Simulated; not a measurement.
Method: DFT PBE, scalar-relativistic, plane waves, PAW. All cells share a 420 eV cutoff and Γ-centred k meshes spaced at most about 0.3 Å⁻¹ (about 0.25 or finer for metals, 2π included). Spin is collinear in cells that carry moments; the others ran without spin or lost their moments.

These are static total energies at zero pressure.

**Question.** Which of these relaxed structures of RuF4 is the lowest in energy?
1.
(parallel moments up to 1.7 μB)
```
Ru F
1.0
    -2.41099    2.41099    2.41099
     2.41099   -2.41099    2.41099
     2.41099    2.41099   -2.41099
Ru F
1 4
Direct
  0.00000 0.00000 0.00000
  0.00000 0.00000 0.50000
  0.50000 0.00000 0.00000
  0.50000 0.50000 0.50000
  0.00000 0.50000 0.00000
```

2.
(parallel moments up to 1.0 μB)
```
Ru F
1.0
     3.36221   -4.01469    0.00000
     3.36221    4.01469    0.00000
     0.00000    0.00000    3.15187
Ru F
1 4
Direct
  0.00000 0.00000 0.00000
  0.81257 0.81257 0.50000
  0.18743 0.18743 0.50000
  0.76955 0.23045 0.00000
  0.23045 0.76955 0.00000
```

3.
(no moments)
```
Ru F
1.0
     3.39528    0.00000    0.00000
     0.00000    3.39528    0.00000
     0.00000    0.00000    5.83767
Ru F
1 4
Direct
  0.00000 0.00000 0.00000
  0.50000 0.00000 0.19663
  0.00000 0.50000 0.80337
  0.50000 0.00000 0.80337
  0.00000 0.50000 0.19663
```

**Answer.** 2. The next of these, cell 3, lies 180 meV/atom higher. Forms: cell 2 Cmmm; cell 3 P4/mmm; cell 1 Im-3m. Counting F atoms around Ru (those within 1.25 times the shortest such distance or 1.15 times the sum of covalent radii, 1.27 where that leaves under three; a plus sign parts nearer from farther groups): cell 2 has Ru 2+4; cell 3 has Ru 8; cell 1 has Ru 8. All come from invented guesses. Shaken at random and relaxed again, cell 2 came back. Shaken at random and relaxed again, cell 3 came back. The lowest form computed isn't among them: it has space group P2_1/c (No. 14), 15.4 Å³/atom, is reached from a Materials Project cell and lies 24 meV/atom below the best shown.

Weakly bound directions are ill-defined at this level, which has no dispersion term (Cmmm, P4/mmm), and this can change margins and order among such cells. Another magnetic order may lie lower. Cells without such a test can be saddle points. Some structure types and database cells were kept out of the candidates from the start, so a known form may be missing.
